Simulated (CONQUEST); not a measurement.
# SnPt (P6_3/mmc) in CONQUEST: a series of runs

The runs below take SnPt through equation of state, with PBEsol.

All numbers are computed with CONQUEST 1.3; they aren't measurements. Logs are shortened: lines on timing, memory, paths and dates and some standing lists are left out, and cuts for length are marked.

## Step 1: Starting point

The structure is hexagonal, space group P6_3/mmc (No. 194). Conventional cell: a = 4.101 Å, b = 4.101 Å, c = 5.441 Å, α = 90.00°, β = 90.00°, γ = 120.00°. Pt (site symmetry -3m) has 2 Pt at 2.72 Å and 6 Sn at 2.73 Å as nearest neighbours. Around Sn (site symmetry -6m2) lie 6 Pt at 2.73 Å.

## Step 2: Equation of state, PBEsol, 18.63 Å³/atom (volume scaled by 0.94)

Contents of Conquest_input:

```
IO.Title SnPt
IO.Coordinates coords.dat
IO.FractionalAtomicCoords T
IO.Iprint 2
IO.Iprint_init 1
General.NumberOfSpecies 2
General.PseudopotentialType hamann
AtomMove.TypeOfRun static
AtomMove.FullStress T
Grid.PointsAlongX 40
Grid.PointsAlongY 60
Grid.PointsAlongZ 72
DM.SolutionMethod diagon
Diag.MPMesh T
Diag.GammaCentred T
Diag.MPMeshX 6
Diag.MPMeshY 4
Diag.MPMeshZ 3
Diag.kT 0.00183747
minE.SCTolerance 1e-6
SC.MaxIters 100
IO.AtomChargeOutput T
%block ChemicalSpeciesLabel
1 195.080 Pt
2 118.710 Sn
%endblock
```

Contents of coords.dat:

```
    7.5923043992     0.0000000000     0.0000000000
    0.0000000000    10.0711786424     0.0000000000
    0.0000000000     0.0000000000    13.1502569656
8
  0.0000000000   0.5000000000   0.0000000000 1 T T T
  0.5000000000   0.5000000000   0.5000000000 1 T T T
  0.0000000000   0.0000000000   0.0000000000 1 T T T
  0.5000000000   0.0000000000   0.5000000000 1 T T T
  0.0000000000   0.7500000000   0.3333333330 2 T T T
  0.5000000000   0.7500000000   0.8333333330 2 T T T
  0.0000000000   0.2500000000   0.6666666670 2 T T T
  0.5000000000   0.2500000000   0.1666666670 2 T T T
```

Potentials or basis: PseudoDojo NC PBEsol, DZP, grid of 40 × 60 × 72 points.

Started as:

```sh
> OMP_NUM_THREADS=1 Conquest
```

What it wrote:

```text
Simulation cell dimensions:     7.5923 a0 x    10.0712 a0 x    13.1503 a0

      Atomic coordinates (a0)
         Atom         X         Y         Z  Species
            1    0.0000    5.0356    0.0000        1
            2    3.7962    5.0356    6.5751        1
            3    0.0000    0.0000    0.0000        1
            4    3.7962    0.0000    6.5751        1
            5    0.0000    7.5534    4.3834        2
            6    3.7962    7.5534   10.9585        2
            7    0.0000    2.5178    8.7668        2
            8    3.7962    2.5178    2.1917        2

         Monkhorst-Pack mesh:   6 x   4 x   3 gamma-centred
        This calculation includes non-local pseudopotentials,
         with a maximum core radius of      7.49378415

    Job title: SnPt
    Job to be run: static calculation

[... 5 lines left out ...]
      Using Fermi-Dirac smearing

    Integration grid size:     40 x   60 x   72

    Integration grid spacing:  0.190 a0 x 0.168 a0 x 0.183 a0

    Number of species:  2
    --------------------------------------------------------
    |   #  mass (au)  Charge (e)  SF Rad (a0)  NSF  Label  |
    --------------------------------------------------------
    |   1    195.080      18.000        7.402   19  Pt     |
    |   2    118.710      14.000        7.782   18  Sn     |
    --------------------------------------------------------
          SCF tolerance:                 0.00000100
          SCF iterations:               100

    LibXC version:  6. 2. 2
    Using the GGA functional Perdew, Burke & Ernzerhof SOL
    Using the GGA functional Perdew, Burke & Ernzerhof SOL

           radial cut-off to be used is taken to be max PAO cut-off radius for this species:    7.206328

           greatest ang. mom. for making density from PAOs:  2

           radial cut-off to be used is taken to be max PAO cut-off radius for this species:    7.493784

           greatest ang. mom. for making density from PAOs:  2
    Minimum blocs/proc is     2700. Maximum blocs/proc is     2700
    set_atom_dens: In set_atomic_density, electrons :     128.000000000000
 matrix_size & matrix_size_padH =          148         148

    Screened ion int: energy:    -639.309112093845 Ha

    new_SC_potl: Starting.  Tolerance:  0.10000E-05

    PulayMixSC: Starting Pulay mixing, A_up =  0.500 A_dn =  0.500
    PulayMixSC: Spin non-polarised calculation.
          Harris-Foulkes Energy            :      -836.850838369116218 Ha
          GroundState Energy (E-(1/2)TS)   :      -836.851217609368177 Ha
          Free Energy (E-TS)               :      -836.851596849620023 Ha
          DFT Total Energy                 :      -836.711027317062644 Ha
          Total number of electrons        :       127.999999999999346
    PulayMixSC: Pulay iteration     1 residual:              0.16246E-02
          Harris-Foulkes Energy            :      -836.806475923607650 Ha
          GroundState Energy (E-(1/2)TS)   :      -836.806996304801032 Ha
          Free Energy (E-TS)               :      -836.807516685994415 Ha
          DFT Total Energy                 :      -836.751727102794916 Ha
          Total number of electrons        :       128.000075695108904
    PulayMixSC: Pulay iteration     2 residual:              0.63412E-03
          Harris-Foulkes Energy            :      -836.792665341863199 Ha
          GroundState Energy (E-(1/2)TS)   :      -836.793140140374476 Ha
          Free Energy (E-TS)               :      -836.793614938885867 Ha
          DFT Total Energy                 :      -836.780498124940664 Ha
          Total number of electrons        :       128.000106797056333
    PulayMixSC: Pulay iteration     3 residual:              0.44535E-03
          Harris-Foulkes Energy            :      -836.788772728677827 Ha
          GroundState Energy (E-(1/2)TS)   :      -836.789296022429426 Ha
          Free Energy (E-TS)               :      -836.789819316181024 Ha
          DFT Total Energy                 :      -836.788711421601192 Ha
          Total number of electrons        :       128.000137416652933
    PulayMixSC: Pulay iteration     4 residual:              0.62643E-04
          Harris-Foulkes Energy            :      -836.788732536604130 Ha
          GroundState Energy (E-(1/2)TS)   :      -836.789255155333308 Ha
          Free Energy (E-TS)               :      -836.789777774062486 Ha
          DFT Total Energy                 :      -836.788732174952997 Ha
          Total number of electrons        :       128.000146881084703
    PulayMixSC: Pulay iteration     5 residual:              0.38438E-05
          Harris-Foulkes Energy            :      -836.788731746781650 Ha
          GroundState Energy (E-(1/2)TS)   :      -836.789254569509012 Ha
          Free Energy (E-TS)               :      -836.789777392236260 Ha
          DFT Total Energy                 :      -836.788731545392579 Ha
          Total number of electrons        :       128.000148356517229
    PulayMixSC: Pulay iteration     6 residual:              0.12902E-05
          Harris-Foulkes Energy            :      -836.788731887635095 Ha
          GroundState Energy (E-(1/2)TS)   :      -836.789254568194906 Ha
          Free Energy (E-TS)               :      -836.789777248754831 Ha
          DFT Total Energy                 :      -836.788731887544827 Ha
          Total number of electrons        :       128.000147926595588
    PulayMixSC: Pulay iteration     7 residual:              0.93314E-07
    PulayMixSC: Reached SCF tolerance of  0.93314E-07 after      7 iterations
      | Number of electrons      =       128.000148
      |* band energy as 2Tr[K.H] =      -138.654640057327896 Ha
      |  screened ion-ion energy =      -639.309112093844533 Ha
      |  Ha correction           =         4.529799657541902 Ha
      |  XC correction           =       -63.354781736091802 Ha
      | GS Energy as E-(1/2)TS   =      -836.789254568194906 Ha
      | Free Energy as E-TS      =      -836.789777248754831 Ha
      |* Harris-Foulkes energy   =      -836.788731887635095 Ha
      |* DFT total energy        =      -836.788731887544827 Ha
      |  estimated accuracy      =        -0.000000000090267 Ha

    force: Forces on atoms (Ha/a0)
    force:  Atom   X              Y              Z
    force:     1  -0.0000000000   0.0000000000  -0.0000000000
    force:     2   0.0000000000   0.0000000000  -0.0000000000
    force:     3   0.0000000000  -0.0000000000  -0.0000000000
    force:     4   0.0000000000  -0.0000000000   0.0000000000
    force:     5   0.0000000000   0.0000000000  -0.0007108426
    force:     6   0.0000000000  -0.0000000000  -0.0007108426
    force:     7  -0.0000000000  -0.0000000000   0.0007108426
    force:     8   0.0000000000   0.0000000000   0.0007108426

    force: Maximum force :        0.00071084(Ha/a0) on atom         5 in z direction
    force: Force Residual:        0.00050264 Ha/a0
    force: Total stress:        -15.53866535     0.00000000     0.00000000 GPa
                             0.00000000   -18.23086262     0.00000000
                             0.00000000     0.00000000   -15.90077089
    force: Average pressure:     16.55676629 GPa

    force: Finished force
    get_E_and_F: Change in energy during last step of electronic optimisation: -0.14085E-06

    BIBLIOGRAPHY: Please consider citing the following references in the conquest.bib file

    CONQUEST:         Bowler2002pt, Miyazaki2004, Nakata2020
    Basis:            Bowler2019
    DM:               Bowler:2006xr
    Pseudopotentials: Hamann2013, Bowler2019
    XC references from LibXC:
```

Run time: 2 min. Hardware: 1 thread of Intel Xeon Platinum 8488C (Sapphire Rapids), shared host; peak memory 1.8 GiB.

Results:

| Item | Value |
| --- | --- |
| Free energy | -22770.2098 eV |
| Pressure | 16.6 GPa |
| Largest force | 0.037 eV/Å |
| Band gap on the k mesh | none (metal or under the smearing width) |
| Mulliken charges | Pt -0.85; Sn +0.85 e |

Caveat: Mulliken charges move with the basis; the basis of atomic orbitals isn't converged, which shifts pressures, moduli and gaps.

## Step 3: Equation of state, PBEsol, 19.02 Å³/atom (volume scaled by 0.96)

Conquest_input is that of step 2.

coords.dat: that of step 2 with these lines changed.

```diff
@@ -1,4 +1,4 @@
-    7.5923043992     0.0000000000     0.0000000000
-    0.0000000000    10.0711786424     0.0000000000
-    0.0000000000     0.0000000000    13.1502569656
+    7.6457730933     0.0000000000     0.0000000000
+    0.0000000000    10.1421047725     0.0000000000
+    0.0000000000     0.0000000000    13.2428674603
 8
```

Potentials or basis: PseudoDojo NC PBEsol, DZP, grid of 40 × 60 × 72 points.

Started as:

```sh
> OMP_NUM_THREADS=1 Conquest
```

Run time: 2.1 min. Hardware: 1 thread of Intel Xeon Platinum 8488C (Sapphire Rapids), shared host; peak memory 1.8 GiB.

It converged, with:

```yaml
Free_energy: -22770.4912 eV
Pressure: 11.9 GPa
Largest_force: 0.030 eV/Å
Band_gap_on_the_k_mesh: none (metal or under the smearing width)
Mulliken_charges: Pt -0.83; Sn +0.83 e
```

Caveat: Mulliken charges move with the basis; the basis of atomic orbitals isn't converged, which shifts pressures, moduli and gaps.

## Step 4: Equation of state, PBEsol, 19.42 Å³/atom (volume scaled by 0.98)

Conquest_input is that of step 3.

coords.dat: that of step 3 with these lines changed.

```diff
@@ -1,4 +1,4 @@
-    7.6457730933     0.0000000000     0.0000000000
-    0.0000000000    10.1421047725     0.0000000000
-    0.0000000000     0.0000000000    13.2428674603
+    7.6985042291     0.0000000000     0.0000000000
+    0.0000000000    10.2120525330     0.0000000000
+    0.0000000000     0.0000000000    13.3342004669
 8
```

Started as:

```sh
> OMP_NUM_THREADS=1 Conquest
```

Run time: 1.9 min. Hardware: 1 thread of Intel Xeon Platinum 8488C (Sapphire Rapids), shared host; peak memory 1.7 GiB.

Results (log left out):

```yaml
Free_energy: -22770.6868 eV
Pressure: 7.9 GPa
Largest_force: 0.021 eV/Å
Band_gap_on_the_k_mesh: none (metal or under the smearing width)
Mulliken_charges: Pt -0.81; Sn +0.81 e
```

Caveat: Mulliken charges move with the basis; the basis of atomic orbitals isn't converged, which shifts pressures, moduli and gaps.

## Step 5: Equation of state, PBEsol, 19.81 Å³/atom

Conquest_input is that of step 4.

coords.dat: that of step 4 with these lines changed.

```diff
@@ -1,4 +1,4 @@
-    7.6985042291     0.0000000000     0.0000000000
-    0.0000000000    10.2120525330     0.0000000000
-    0.0000000000     0.0000000000    13.3342004669
+    7.7505227275     0.0000000000     0.0000000000
+    0.0000000000    10.2810549810     0.0000000000
+    0.0000000000     0.0000000000    13.4242991490
 8
```

Started as:

```sh
> OMP_NUM_THREADS=1 Conquest
```

Wall time 1.9 min (1 thread of Intel Xeon Platinum 8488C (Sapphire Rapids), shared host); peak memory 1.7 GiB.

The run converged. Its results:

| Property | Result |
| --- | --- |
| Free energy | -22770.8071 eV |
| Pressure | 4.3 GPa |
| Largest force | 0.018 eV/Å |
| Band gap on the k mesh | none (metal or under the smearing width) |
| Mulliken charges | Pt -0.78; Sn +0.78 e |

Caveat: Mulliken charges move with the basis; the basis of atomic orbitals isn't converged, which shifts pressures, moduli and gaps.

## Step 6: Equation of state, PBEsol, 20.21 Å³/atom (volume scaled by 1.02)

Conquest_input is that of step 5.

coords.dat: that of step 5 with these lines changed.

```diff
@@ -1,4 +1,4 @@
-    7.7505227275     0.0000000000     0.0000000000
-    0.0000000000    10.2810549810     0.0000000000
-    0.0000000000     0.0000000000    13.4242991490
+    7.8018521885     0.0000000000     0.0000000000
+    0.0000000000    10.3491434222     0.0000000000
+    0.0000000000     0.0000000000    13.5132043833
 8
```

Potentials or basis: PseudoDojo NC PBEsol, DZP, grid of 40 × 60 × 72 points.

Started as:

```sh
> OMP_NUM_THREADS=1 Conquest
```

It took 1.8 min on 1 thread of Intel Xeon Platinum 8488C (Sapphire Rapids), shared host; peak memory 1.7 GiB.

The run converged. Its results:

```
Free energy            : -22770.8586 eV
Pressure               : 0.9 GPa
Largest force          : 0.010 eV/Å
Band gap on the k mesh : none (metal or under the smearing width)
Mulliken charges       : Pt -0.76; Sn +0.76 e
```

Caveat: Mulliken charges move with the basis; the basis of atomic orbitals isn't converged, which shifts pressures, moduli and gaps.

## Step 7: Equation of state, PBEsol, 20.61 Å³/atom (volume scaled by 1.04)

Conquest_input is that of step 6.

coords.dat: that of step 6 with these lines changed.

```diff
@@ -1,4 +1,4 @@
-    7.8018521885     0.0000000000     0.0000000000
-    0.0000000000    10.3491434222     0.0000000000
-    0.0000000000     0.0000000000    13.5132043833
+    7.8525149859     0.0000000000     0.0000000000
+    0.0000000000    10.4163475353     0.0000000000
+    0.0000000000     0.0000000000    13.6009549225
 8
```

Started as:

```sh
> OMP_NUM_THREADS=1 Conquest
```

Run time: 1.9 min. Hardware: 1 thread of Intel Xeon Platinum 8488C (Sapphire Rapids), shared host; peak memory 1.7 GiB.

The run converged. Its results:

| Quantity | Value |
| --- | --- |
| Free energy | -22770.8490 eV |
| Pressure | -1.8 GPa |
| Largest force | 0.003 eV/Å |
| Band gap on the k mesh | none (metal or under the smearing width) |
| Mulliken charges | Pt -0.74; Sn +0.74 e |

Caveat: Mulliken charges move with the basis; the basis of atomic orbitals isn't converged, which shifts pressures, moduli and gaps.

## Step 8: Equation of state, PBEsol, 21.00 Å³/atom (volume scaled by 1.06)

Conquest_input is that of step 7.

coords.dat: that of step 7 with these lines changed.

```diff
@@ -1,4 +1,4 @@
-    7.8525149859     0.0000000000     0.0000000000
-    0.0000000000    10.4163475353     0.0000000000
-    0.0000000000     0.0000000000    13.6009549225
+    7.9025323535     0.0000000000     0.0000000000
+    0.0000000000    10.4826954867     0.0000000000
+    0.0000000000     0.0000000000    13.6875875443
 8
```

Started as:

```sh
> OMP_NUM_THREADS=1 Conquest
```

Run time: 1.8 min. Hardware: 1 thread of Intel Xeon Platinum 8488C (Sapphire Rapids), shared host; peak memory 1.6 GiB.

It converged, with:

```yaml
Free_energy: -22770.7887 eV
Pressure: -4.3 GPa
Largest_force: 0.004 eV/Å
Band_gap_on_the_k_mesh: none (metal or under the smearing width)
Mulliken_charges: Pt -0.72; Sn +0.72 e
```

Caveat: Mulliken charges move with the basis; the basis of atomic orbitals isn't converged, which shifts pressures, moduli and gaps.

## Step 9: Equation of state, PBEsol

Potentials or basis: PseudoDojo NC PBEsol, DZP, grid of 40 × 60 × 72 points.

No new run: the results of the series are fitted here.

Results:

```
Equilibrium volume                        : 20.35 Å³/atom
Bulk modulus at fixed shape and positions : 149 GPa
Pressure derivative of the bulk modulus   : 5.2 (rough: it moves with the points fitted)
```

Energy against volume, from the lowest point:
| volume (Å³/atom) | energy (meV/atom) |
| --- | --- |
| 18.625 | 81.10 |
| 19.022 | 45.92 |
| 19.418 | 21.47 |
| 19.814 | 6.44 |
| 20.210 | 0.00 |
| 20.607 | 1.21 |
| 21.003 | 8.73 |

Caveat: the DZP basis gives volumes some 2 % larger than converged bases do, and moduli off by several per cent; the cell was scaled at fixed shape and fractional positions, which overstates the stiffness of a crystal with free parameters, most of all of layers and chains; the basis of atomic orbitals isn't converged, which shifts pressures, moduli and gaps. Spin-orbit coupling is left out, which matters for the levels of Pt.
